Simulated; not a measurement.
**In3GaN4 — field gradients at the nuclei**

The cell is a Materials Project structure (computed, not necessarily an observed phase).

```
CELL_PARAMETERS angstrom
6.97147 0.00000 0.00000
-3.48573 6.03747 0.00000
0.00000 0.00000 5.66810
ATOMIC_POSITIONS crystal
In 0.16961 0.83039 0.49908
In 0.66078 0.83039 0.49908
In 0.16961 0.33922 0.49908
In 0.83039 0.66078 0.99908
In 0.33922 0.16961 0.99908
In 0.83039 0.16961 0.99908
Ga 0.66667 0.33333 0.49938
Ga 0.33333 0.66667 0.99938
N 0.17696 0.82304 0.88577
N 0.64608 0.82304 0.88577
N 0.17696 0.35392 0.88577
N 0.66667 0.33333 0.84607
N 0.33333 0.66667 0.34607
N 0.82304 0.64608 0.38577
N 0.35392 0.17696 0.38577
N 0.82304 0.17696 0.38577
```

Atoms are numbered from 1 in the order listed; like atoms form one site, named after its first atom.

Method: Kohn–Sham DFT, PBE, plane waves and PAW, scalar-relativistic, 550 eV cutoff, Γ-centred 6×6×6 k-points, Fermi–Dirac smearing 0.05 eV.

C_Q = eQV_zz/h, which is 24.18 MHz for Q = 1 b and V_zz = 10²¹ V/m²; η = (V_xx − V_yy)/V_zz.

¹¹³In: I = 9/2, Q = 761.0 mb; Ga-71: I = 3/2, Q = 107.0 mb; 14N: I = 1, Q = 20.44 mb. Q values from Pyykkö, Mol. Phys. 116, 1328 (2018).

Problem. Give the quadrupolar parameters of the distinct sites.

Solution. 

| site | atoms (order as listed) | first shell | V_xx, V_yy, V_zz (10²¹ V/m²) | η | C_Q (MHz) |
| --- | --- | --- | --- | --- | --- |
| In | 1, 2, 3, 4, 5, 6 | 4 N at 2.16–2.19 Å | -1.58, -2.11, 3.69 | 0.14 | 68.0 |
| Ga | 7, 8 | 4 N at 1.97–2.00 Å | 0.37, 0.37, -0.73 | 0.00 | -1.90 |
| N9 | 9, 10, 11, 14, 15, 16 | 1 Ga at 2.00 Å, 3 In at 2.19 Å | -0.22, -0.55, 0.77 | 0.43 | 0.381 |
| N12 | 12, 13 | 1 Ga at 1.97 Å, 3 In at 2.16 Å | -0.45, -0.45, 0.89 | 0.00 | 0.442 |

An axis of threefold or higher order runs through Ga and N12, so V_zz lies along it and η is zero.

With no gap above 0.1 eV, as in a metal, the gradients can converge slowly in k. Without spin–orbit coupling (the program notes it for In) the gradients can shift by some per cent, and by up to a factor of two, as the program warns. Semilocal functionals make gaps too small and can close them, so the real compound need not be a metal.

Time and hardware: the run behind this (16 atoms in its input) took 1.8 min of wall time on one thread of Arm Neoverse V1. Command: `dft run input.yaml --threads 1 --pin off --max-ram 2560MiB --backend cpu --events-out ev --progress --plain --runs-dir out`. The host was shared, so the time is rough. The program was a development build.
